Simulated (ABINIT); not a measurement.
SnS:

```
Sn S
1.0
     0.00000    3.26514    3.26514
     3.26514    0.00000    3.26514
     3.26514    3.26514    0.00000
Sn S
1 1
Direct
  0.00000 0.00000 0.00000
  0.25000 0.25000 0.25000
```

Measurements of this composition are mostly on another form, of space group No. 62.

Base run:

* Program: ABINIT 10.8.3 (patched build)
* Functional: r2SCAN
* Potentials or basis: JTH PAW PBE v2.0
* Cutoff: 707 eV
* k mesh: 7 × 7 × 7
* Occupations: fermi-dirac, width 0.05 eV
* Spin: no spin polarisation

Its results: band gap on the k mesh 0.46 eV, indirect (least direct gap 0.89 eV).

**Question.** After a change of settings the same cell gave: band gap on the k mesh 1.14 eV, indirect (least direct gap 1.49 eV). Which change was it?
A. functional from r2SCAN to PBE; cutoff from 707 eV to 599 eV; fine-grid cutoff from 1306.15 eV to 1197.3 eV
B. functional from r2SCAN to PBEsol; cutoff from 707 eV to 599 eV; fine-grid cutoff from 1306.15 eV to 1197.3 eV
C. functional from r2SCAN to TB-mBJ; potentials or basis from JTH PAW PBE v2.0 to JTH PAW LDA v2.0

**Answer.** C.

Caveats: spin-orbit coupling is left out, which moves the levels of the heavy elements; the mesh misses the band edges, which the band path finds closer together; the constant c of TB-mBJ comes from the pseudo density here, which moves gaps by up to 0.3 eV between sets of potentials (some runs).

Wall-clock times with 2 atoms in the input: PBE single point, 29 s; PBEsol band structure, 1.7 min; r2SCAN band structure, 8.7 min; TB-mBJ band structure, 14 min. They ran on one thread of Intel Xeon Platinum 8488C (Sapphire Rapids). Launch command: `abinit run.abi > log 2>&1`. Each time covers all that its run computed. The hosts were shared, so the times are rough.
